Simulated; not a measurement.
**Si3N4: properties at the relaxed cell**

This session takes Si3N4 and sets out to fit an equation of state.

Program: an electronic-structure code. Level of theory: DFT PBEsol, scalar-relativistic, plane waves, PAW. These are calculated values, not measurements.

1 further run of the same task is left out (set aside as unsound or not needed). Runs told in other sessions of the task aren't counted.

**The experiment to reproduce.**

“Elastic and structural instability of cubic Sn3N4 and C3N4 under pressure”, 2010, arxiv:1003.2387 quotes, for a powder of Si3N4: bulk modulus 308 ± 5 GPa.

How close the calculation comes is told below.

### Step 1. The system as given

It takes space group Fd-3m (No. 227, cubic). Conventional cell: a = 7.744 Å, b = 7.744 Å, c = 7.744 Å, α = 90.00°, β = 90.00°, γ = 90.00°. Si (site symmetry -3m) has 6 N at 1.88 Å in its first shell of neighbours. Si (site symmetry -43m) has 4 N at 1.78 Å in its first shell of neighbours. N (site symmetry 3m) is surrounded by 4 Si at 1.78 to 1.88 Å.

Coordinates:

```
CELL_PARAMETERS angstrom
0.00000 3.87198 3.87198
3.87198 0.00000 3.87198
3.87198 3.87198 0.00000
ATOMIC_POSITIONS crystal
Si 0.12500 0.12500 0.62500
Si 0.12500 0.62500 0.12500
Si 0.62500 0.12500 0.12500
Si 0.12500 0.12500 0.12500
Si 0.75000 0.75000 0.75000
Si 0.50000 0.50000 0.50000
N 0.36755 0.36755 0.36755
N 0.35265 0.88245 0.88245
N 0.88245 0.88245 0.35265
N 0.88245 0.35265 0.88245
N 0.36755 0.36755 0.89735
N 0.36755 0.89735 0.36755
N 0.88245 0.88245 0.88245
N 0.89735 0.36755 0.36755
```

It goes back to an entry of the Materials Project.

This cell was relaxed beforehand with the same method: volume 8.29 Å³/atom, gap on the mesh 3.29 eV.

### Step 2. The cell scaled to 0.97 of its volume

input.yaml reads:

```yaml
crystal:
  lattice:
    - [0.0, 3.8328655235, 3.8328655235]
    - [3.8328655235, 0.0, 3.8328655235]
    - [3.8328655235, 3.8328655235, 0.0]
  atoms:
    - { symbol: Si, position: [0.125, 0.125, 0.625] }
    - { symbol: Si, position: [0.125, 0.625, 0.125] }
    - { symbol: Si, position: [0.625, 0.125, 0.125] }
    - { symbol: Si, position: [0.125, 0.125, 0.125] }
    - { symbol: Si, position: [0.75, 0.75, 0.75] }
    - { symbol: Si, position: [0.5, 0.5, 0.5] }
    - { symbol: "N", position: [0.3675496349, 0.3675496349, 0.3675496349] }
    - { symbol: "N", position: [0.3526489046, 0.8824503651, 0.8824503651] }
    - { symbol: "N", position: [0.8824503651, 0.8824503651, 0.3526489046] }
    - { symbol: "N", position: [0.8824503651, 0.3526489046, 0.8824503651] }
    - { symbol: "N", position: [0.3675496349, 0.3675496349, 0.8973510954] }
    - { symbol: "N", position: [0.3675496349, 0.8973510954, 0.3675496349] }
    - { symbol: "N", position: [0.8824503651, 0.8824503651, 0.8824503651] }
    - { symbol: "N", position: [0.8973510954, 0.3675496349, 0.3675496349] }
basis:
  ecutwfc: 420
kpoints:
  mp_grid: { grid: [6, 6, 6] }
hamiltonian:
  xc: pbesol
scf:
  occupations: { method: gaussian, width: 0.02 }
output:
  forces: true
  stress: true
  eigenvalues: true
relax:
  adjacent_minimum: "off"
  f_tol: 0.01
  max_steps: 30
```

On the command line:

```console
dft run input.yaml --threads 4 --pin off --max-ram 10240MiB --backend cpu --events-out ev --progress --plain --runs-dir out
```

The program printed, shortened:

```text
Warning: output.stress: scf.convergence.dr2_threshold = 1e-7 eV (the SCF's general default) is looser than the 1.4e-9 eV advised for a printed stress (1e-10 eV for each atom of the cell: 14). What an SCF threshold leaves in a stress goes as its square root, and in the free energy as the [...]
Warning: RAYON_NUM_THREADS=4 ignored (pool sized by the plan → 4); use --threads N
[...]
Pseudopotentials: kind: paw
Pseudopotential: Si, paw, valence charge 4, recommended cutoff 420 eV (normal), Si.paw
Pseudopotential: N, paw, valence charge 5, recommended cutoff 420 eV (normal), N.paw
Functional definition: PBEsol
[...]
Crystal: 14 atoms, lattice volume = 112.616 Å³
Basis set: ecut = 420 eV, 2229 PW (Γ), exchange–correlation on 80×80×80 points (8 copies of the dense FFT grid, shifted against one another)
Bands: 46, of which v1, the nominal top of the filled ones, is band 32 counted from 1 (31 counted from 0)
Symmetry: 48 space group operations
Space group: Fd-3m (ITA 227), of the structure as read, at distance tolerance 4.8e-5 Å
k-points: 16 of 216
[...]
SCF iter   1: F=—  HF=-6772.679696 eV  |F-HF|=—  |Δ(HF+E_count)|=         —  Δρ=1.37e-2  dr2=2.01e-1  ethr=1.77e-3  ⟨swp⟩=9.6  Hψ=4214  notcnv=0  defer=12
[...]
relax step   1: F+E_penalty+E_count = -6772.60969533 eV  Δ(F+E_penalty+E_count) = +0.000e0 eV  max|allowed force component| = 6.428e-2 eV/Å  Δτ_max = 0.0000 Å  (6 SCF iters, dr2 threshold 2.50e-6 eV, accepted)
[...]
  atom   6  Si     0.00000000     0.00000000    -0.00000000
  atom   7  N      0.00010065     0.00010065     0.00010065
  atom   8  N     -0.00010065     0.00010065     0.00010065
[...]
--- Stress (GPa, compression-positive) ---
        9.944897      -0.000000      -0.000000
       -0.000000       9.944897       0.000000
       -0.000000      -0.000000       9.944897
  P = ⅓ Tr σ = 9.9449 GPa (99.449 kbar)
--- Band table (eV; the first three rows and the last of 16) ---
[...]
--- Relaxed structure (3 steps of the walk, 3 accepted, 0 SCFs on fresh bases) ---
  F+E_penalty+E_count = -6772.61067046 eV   max|allowed force component| = 1.006e-4 eV/Å
  atoms:
    - { symbol: Si, position: [0.12499999999999999, 0.12499999999999999, 0.6249999999999999] }
    - { symbol: Si, position: [0.125, 0.6249999999999999, 0.125] }
    - { symbol: Si, position: [0.6249999999999999, 0.125, 0.125] }
    - { symbol: Si, position: [0.12499999999999999, 0.12499999999999999, 0.12499999999999999] }
    - { symbol: Si, position: [0.7499999999999999, 0.7499999999999999, 0.7499999999999999] }
    - { symbol: Si, position: [0.49999999999999994, 0.49999999999999994, 0.49999999999999994] }
    - { symbol: N, position: [0.3677142741165866, 0.3677142741165866, 0.3677142741165866] }
    - { symbol: N, position: [0.35314282234976013, 0.8822857258834131, 0.8822857258834131] }
    - { symbol: N, position: [0.8822857258834131, 0.8822857258834131, 0.35314282234976013] }
    - { symbol: N, position: [0.8822857258834131, 0.35314282234976013, 0.8822857258834131] }
    - { symbol: N, position: [0.3677142741165866, 0.3677142741165866, 0.8968571776502396] }
    - { symbol: N, position: [0.3677142741165866, 0.8968571776502396, 0.36771427411658664] }
    - { symbol: N, position: [0.8822857258834131, 0.8822857258834131, 0.8822857258834131] }
    - { symbol: N, position: [0.8968571776502396, 0.3677142741165866, 0.36771427411658664] }
```

Wall time 6.3 s (4 threads of Intel Xeon Platinum 8488C (Sapphire Rapids), shared host); peak memory 0.53 GiB.

Step by step:

```
step  E - E(step 1) (eV/cell)  largest force component (eV/Å)
   1                   0.0000                          0.0643
   2                  -0.0007                          0.0311
   3                  -0.0010                          0.0001
```

Step 1 is the start.

### Step 3. Point at V/V0 = 1.03

input.yaml, as its differences from that of step 2:

```diff
@@ -2,5 +2,5 @@
   lattice:
-    - [0.0, 3.8328655235, 3.8328655235]
-    - [3.8328655235, 0.0, 3.8328655235]
-    - [3.8328655235, 3.8328655235, 0.0]
+    - [0.0, 3.9103180177, 3.9103180177]
+    - [3.9103180177, 0.0, 3.9103180177]
+    - [3.9103180177, 3.9103180177, 0.0]
   atoms:
```

On the command line:

```console
dft run input.yaml --threads 4 --pin off --max-ram 10240MiB --backend cpu --events-out ev --progress --plain --runs-dir out
```

The program printed, shortened:

```text
Warning: output.stress: scf.convergence.dr2_threshold = 1e-7 eV (the SCF's general default) is looser than the 1.4e-9 eV advised for a printed stress (1e-10 eV for each atom of the cell: 14). What an SCF threshold leaves in a stress goes as its square root, and in the free energy as the [...]
Warning: RAYON_NUM_THREADS=4 ignored (pool sized by the plan → 4); use --threads N
[...]
Pseudopotentials: kind: paw
Pseudopotential: Si, paw, valence charge 4, recommended cutoff 420 eV (normal), Si.paw
Pseudopotential: N, paw, valence charge 5, recommended cutoff 420 eV (normal), N.paw
Functional definition: PBEsol
[...]
Crystal: 14 atoms, lattice volume = 119.582 Å³
Basis set: ecut = 420 eV, 2277 PW (Γ), exchange–correlation on 80×80×80 points (8 copies of the dense FFT grid, shifted against one another)
Bands: 46, of which v1, the nominal top of the filled ones, is band 32 counted from 1 (31 counted from 0)
Symmetry: 48 space group operations
Space group: Fd-3m (ITA 227), of the structure as read, at distance tolerance 4.9e-5 Å
k-points: 16 of 216
[...]
--- Relaxed structure (3 steps of the walk, 3 accepted, 0 SCFs on fresh bases) ---
  F+E_penalty+E_count = -6772.61879581 eV   max|allowed force component| = 1.264e-4 eV/Å
  atoms:
    - { symbol: Si, position: [0.125, 0.125, 0.625] }
    - { symbol: Si, position: [0.125, 0.625, 0.125] }
    - { symbol: Si, position: [0.625, 0.125, 0.125] }
    - { symbol: Si, position: [0.125, 0.125, 0.125] }
    - { symbol: Si, position: [0.75, 0.75, 0.75] }
    - { symbol: Si, position: [0.5, 0.5, 0.5] }
    - { symbol: N, position: [0.36737531837918935, 0.36737531837918935, 0.36737531837918935] }
    - { symbol: N, position: [0.3521259551375684, 0.8826246816208105, 0.8826246816208105] }
    - { symbol: N, position: [0.8826246816208105, 0.8826246816208105, 0.3521259551375684] }
    - { symbol: N, position: [0.8826246816208105, 0.3521259551375684, 0.8826246816208105] }
    - { symbol: N, position: [0.36737531837918935, 0.36737531837918935, 0.8978740448624317] }
    - { symbol: N, position: [0.36737531837918935, 0.8978740448624317, 0.36737531837918935] }
    - { symbol: N, position: [0.8826246816208105, 0.8826246816208105, 0.8826246816208105] }
    - { symbol: N, position: [0.8978740448624317, 0.36737531837918935, 0.36737531837918935] }
```

It took 6 s on 4 threads of Intel Xeon Platinum 8488C (Sapphire Rapids), shared host; peak memory 0.54 GiB.

The steps of the relaxation:

```
step  energy from step 1 (eV/cell)  largest force component (eV/Å)
   1                        0.0000                          0.0589
   2                       -0.0007                          0.0289
   3                       -0.0010                          0.0001
```

Step 1 is the start.

### Step 4. Point at V/V0 = 0.94

input.yaml reads:

```yaml
crystal:
  lattice:
    - [0.0, 3.7929369373, 3.7929369373]
    - [3.7929369373, 0.0, 3.7929369373]
    - [3.7929369373, 3.7929369373, 0.0]
  atoms:
    - { symbol: Si, position: [0.125, 0.125, 0.625] }
    - { symbol: Si, position: [0.125, 0.625, 0.125] }
    - { symbol: Si, position: [0.625, 0.125, 0.125] }
    - { symbol: Si, position: [0.125, 0.125, 0.125] }
    - { symbol: Si, position: [0.75, 0.75, 0.75] }
    - { symbol: Si, position: [0.5, 0.5, 0.5] }
    - { symbol: "N", position: [0.3677142741, 0.3677142741, 0.3677142741] }
    - { symbol: "N", position: [0.3531428223, 0.8822857259, 0.8822857259] }
    - { symbol: "N", position: [0.8822857259, 0.8822857259, 0.3531428223] }
    - { symbol: "N", position: [0.8822857259, 0.3531428223, 0.8822857259] }
    - { symbol: "N", position: [0.3677142741, 0.3677142741, 0.8968571777] }
    - { symbol: "N", position: [0.3677142741, 0.8968571777, 0.3677142741] }
    - { symbol: "N", position: [0.8822857259, 0.8822857259, 0.8822857259] }
    - { symbol: "N", position: [0.8968571777, 0.3677142741, 0.3677142741] }
basis:
  ecutwfc: 420
kpoints:
  mp_grid: { grid: [6, 6, 6] }
hamiltonian:
  xc: pbesol
scf:
  occupations: { method: gaussian, width: 0.02 }
output:
  forces: true
  stress: true
  eigenvalues: true
relax:
  adjacent_minimum: "off"
  f_tol: 0.01
  max_steps: 30
```

On the command line:

```console
dft run input.yaml --threads 4 --pin off --max-ram 10240MiB --backend cpu --events-out ev --progress --plain --runs-dir out
```

The program printed, shortened:

```text
[...]
relax step   3: F+E_penalty+E_count = -6772.27107235 eV  Δ(F+E_penalty+E_count) = -2.132e-4 eV  max|allowed force component| = 1.070e-4 eV/Å  Δτ_max = 0.0010 Å  (4 SCF iters, accepted)
SCF converged after 4 iterations
Free energy (F): -6772.271072 eV
[...]
E sigma→0 (E₀):  -6772.271072 eV
Fermi energy:    13.891075 eV
[...]
--- Forces (eV/Å), atoms counted from 1 ---
  atom   1  Si    -0.00000000    -0.00000000    -0.00000000
  atom   2  Si    -0.00000000     0.00000000     0.00000000
  atom   3  Si    -0.00000000     0.00000000    -0.00000000
  atom   4  Si     0.00000000    -0.00000000    -0.00000000
  atom   5  Si    -0.00000000     0.00000000    -0.00000000
  atom   6  Si     0.00000000    -0.00000000    -0.00000000
  atom   7  N      0.00010701     0.00010701     0.00010701
  atom   8  N     -0.00010701     0.00010701     0.00010701
[...]
  atoms:
    - { symbol: Si, position: [0.125, 0.125, 0.625] }
    - { symbol: Si, position: [0.125, 0.625, 0.125] }
    - { symbol: Si, position: [0.625, 0.125, 0.125] }
    - { symbol: Si, position: [0.125, 0.125, 0.125] }
    - { symbol: Si, position: [0.75, 0.75, 0.75] }
    - { symbol: Si, position: [0.5, 0.5, 0.5] }
    - { symbol: N, position: [0.36786865960035947, 0.36786865960035947, 0.36786865960035947] }
    - { symbol: N, position: [0.35360597880107814, 0.8821313403996407, 0.8821313403996406] }
    - { symbol: N, position: [0.8821313403996407, 0.8821313403996407, 0.35360597880107814] }
    - { symbol: N, position: [0.8821313403996407, 0.35360597880107814, 0.8821313403996406] }
    - { symbol: N, position: [0.36786865960035947, 0.36786865960035947, 0.8963940211989216] }
    - { symbol: N, position: [0.36786865960035947, 0.8963940211989216, 0.3678686596003594] }
    - { symbol: N, position: [0.8821313403996407, 0.8821313403996407, 0.8821313403996407] }
    - { symbol: N, position: [0.8963940211989216, 0.36786865960035947, 0.3678686596003594] }
```

It took 5.4 s on 4 threads of Intel Xeon Platinum 8488C (Sapphire Rapids), shared host; peak memory 0.52 GiB.

### Step 5. The cell scaled to 1.06 of its volume

input.yaml reads:

```yaml
crystal:
  lattice:
    - [0.0, 3.9479195361, 3.9479195361]
    - [3.9479195361, 0.0, 3.9479195361]
    - [3.9479195361, 3.9479195361, 0.0]
  atoms:
    - { symbol: Si, position: [0.125, 0.125, 0.625] }
    - { symbol: Si, position: [0.125, 0.625, 0.125] }
    - { symbol: Si, position: [0.625, 0.125, 0.125] }
    - { symbol: Si, position: [0.125, 0.125, 0.125] }
    - { symbol: Si, position: [0.75, 0.75, 0.75] }
    - { symbol: Si, position: [0.5, 0.5, 0.5] }
    - { symbol: "N", position: [0.3673753184, 0.3673753184, 0.3673753184] }
    - { symbol: "N", position: [0.3521259551, 0.8826246816, 0.8826246816] }
    - { symbol: "N", position: [0.8826246816, 0.8826246816, 0.3521259551] }
    - { symbol: "N", position: [0.8826246816, 0.3521259551, 0.8826246816] }
    - { symbol: "N", position: [0.3673753184, 0.3673753184, 0.8978740449] }
    - { symbol: "N", position: [0.3673753184, 0.8978740449, 0.3673753184] }
    - { symbol: "N", position: [0.8826246816, 0.8826246816, 0.8826246816] }
    - { symbol: "N", position: [0.8978740449, 0.3673753184, 0.3673753184] }
basis:
  ecutwfc: 420
kpoints:
  mp_grid: { grid: [6, 6, 6] }
hamiltonian:
  xc: pbesol
scf:
  occupations: { method: gaussian, width: 0.02 }
output:
  forces: true
  stress: true
  eigenvalues: true
relax:
  adjacent_minimum: "off"
  f_tol: 0.01
  max_steps: 30
```

On the command line:

```console
dft run input.yaml --threads 4 --pin off --max-ram 10240MiB --backend cpu --events-out ev --progress --plain --runs-dir out
```

The program printed, shortened:

```text
[...]
relax step   3: F+E_penalty+E_count = -6772.35007205 eV  Δ(F+E_penalty+E_count) = -2.533e-4 eV  max|allowed force component| = 1.043e-4 eV/Å  Δτ_max = 0.0013 Å  (4 SCF iters, accepted)
SCF converged after 4 iterations
Free energy (F): -6772.350072 eV
[...]
E sigma→0 (E₀):  -6772.350072 eV
Fermi energy:    11.821734 eV
[...]
--- Forces (eV/Å), atoms counted from 1 ---
  atom   1  Si    -0.00000000     0.00000000     0.00000000
  atom   2  Si    -0.00000000    -0.00000000     0.00000000
  atom   3  Si    -0.00000000     0.00000000    -0.00000000
  atom   4  Si    -0.00000000     0.00000000     0.00000000
  atom   5  Si    -0.00000000     0.00000000     0.00000000
  atom   6  Si    -0.00000000    -0.00000000    -0.00000000
  atom   7  N     -0.00010429    -0.00010429    -0.00010429
  atom   8  N      0.00010429    -0.00010429    -0.00010429
[...]
    - { symbol: Si, position: [0.125, 0.6249999999999999, 0.125] }
    - { symbol: Si, position: [0.6249999999999999, 0.125, 0.125] }
    - { symbol: Si, position: [0.125, 0.125, 0.125] }
    - { symbol: Si, position: [0.7499999999999999, 0.7499999999999999, 0.7499999999999999] }
    - { symbol: Si, position: [0.5, 0.5, 0.5] }
    - { symbol: N, position: [0.36718867794135973, 0.36718867794135973, 0.36718867794135973] }
    - { symbol: N, position: [0.35156603382407947, 0.8828113220586401, 0.8828113220586402] }
    - { symbol: N, position: [0.8828113220586401, 0.8828113220586401, 0.35156603382407947] }
    - { symbol: N, position: [0.8828113220586401, 0.35156603382407947, 0.8828113220586402] }
    - { symbol: N, position: [0.36718867794135973, 0.36718867794135973, 0.8984339661759204] }
    - { symbol: N, position: [0.36718867794135973, 0.8984339661759204, 0.3671886779413597] }
    - { symbol: N, position: [0.8828113220586401, 0.8828113220586401, 0.8828113220586401] }
    - { symbol: N, position: [0.8984339661759204, 0.36718867794135973, 0.3671886779413597] }
```

Run time: 5.5 s. Hardware: 4 threads of Intel Xeon Platinum 8488C (Sapphire Rapids), shared host; peak memory 0.55 GiB.

### Step 6. The cell scaled to 0.91 of its volume

input.yaml reads:

```yaml
crystal:
  lattice:
    - [0.0, 3.752149508, 3.752149508]
    - [3.752149508, 0.0, 3.752149508]
    - [3.752149508, 3.752149508, 0.0]
  atoms:
    - { symbol: Si, position: [0.125, 0.125, 0.625] }
    - { symbol: Si, position: [0.125, 0.625, 0.125] }
    - { symbol: Si, position: [0.625, 0.125, 0.125] }
    - { symbol: Si, position: [0.125, 0.125, 0.125] }
    - { symbol: Si, position: [0.75, 0.75, 0.75] }
    - { symbol: Si, position: [0.5, 0.5, 0.5] }
    - { symbol: "N", position: [0.3678686596, 0.3678686596, 0.3678686596] }
    - { symbol: "N", position: [0.3536059788, 0.8821313404, 0.8821313404] }
    - { symbol: "N", position: [0.8821313404, 0.8821313404, 0.3536059788] }
    - { symbol: "N", position: [0.8821313404, 0.3536059788, 0.8821313404] }
    - { symbol: "N", position: [0.3678686596, 0.3678686596, 0.8963940212] }
    - { symbol: "N", position: [0.3678686596, 0.8963940212, 0.3678686596] }
    - { symbol: "N", position: [0.8821313404, 0.8821313404, 0.8821313404] }
    - { symbol: "N", position: [0.8963940212, 0.3678686596, 0.3678686596] }
basis:
  ecutwfc: 420
kpoints:
  mp_grid: { grid: [6, 6, 6] }
hamiltonian:
  xc: pbesol
scf:
  occupations: { method: gaussian, width: 0.02 }
output:
  forces: true
  stress: true
  eigenvalues: true
relax:
  adjacent_minimum: "off"
  f_tol: 0.01
  max_steps: 30
```

On the command line:

```console
dft run input.yaml --threads 4 --pin off --max-ram 10240MiB --backend cpu --events-out ev --progress --plain --runs-dir out
```

The program printed, shortened:

```text
[...]
relax step   3: F+E_penalty+E_count = -6771.65807825 eV  Δ(F+E_penalty+E_count) = -2.005e-4 eV  max|allowed force component| = 8.014e-5 eV/Å  Δτ_max = 0.0009 Å  (4 SCF iters, accepted)
SCF converged after 4 iterations
Free energy (F): -6771.658078 eV
[...]
E sigma→0 (E₀):  -6771.658078 eV
Fermi energy:    14.483956 eV
[...]
--- Forces (eV/Å), atoms counted from 1 ---
  atom   1  Si    -0.00000000     0.00000000     0.00000000
  atom   2  Si    -0.00000000    -0.00000000     0.00000000
  atom   3  Si    -0.00000000    -0.00000000     0.00000000
  atom   4  Si    -0.00000000     0.00000000    -0.00000000
  atom   5  Si     0.00000000    -0.00000000     0.00000000
  atom   6  Si     0.00000000    -0.00000000     0.00000000
  atom   7  N      0.00008014     0.00008014     0.00008014
  atom   8  N     -0.00008014     0.00008014     0.00008014
[...]
    - { symbol: Si, position: [0.125, 0.6249999999999999, 0.125] }
    - { symbol: Si, position: [0.6249999999999999, 0.125, 0.125] }
    - { symbol: Si, position: [0.125, 0.125, 0.125] }
    - { symbol: Si, position: [0.7499999999999999, 0.7499999999999999, 0.7499999999999999] }
    - { symbol: Si, position: [0.5, 0.5, 0.5] }
    - { symbol: N, position: [0.3680141461899375, 0.3680141461899375, 0.3680141461899375] }
    - { symbol: N, position: [0.35404243856981243, 0.8819858538100624, 0.8819858538100626] }
    - { symbol: N, position: [0.8819858538100624, 0.8819858538100624, 0.35404243856981243] }
    - { symbol: N, position: [0.8819858538100624, 0.35404243856981243, 0.8819858538100626] }
    - { symbol: N, position: [0.3680141461899375, 0.3680141461899375, 0.8959575614301873] }
    - { symbol: N, position: [0.3680141461899375, 0.8959575614301873, 0.36801414618993755] }
    - { symbol: N, position: [0.8819858538100624, 0.8819858538100624, 0.8819858538100624] }
    - { symbol: N, position: [0.8959575614301873, 0.3680141461899375, 0.36801414618993755] }
```

Wall time 5.3 s (4 threads of Intel Xeon Platinum 8488C (Sapphire Rapids), shared host); peak memory 0.5 GiB.

(Part 1 of 2 ends here.)
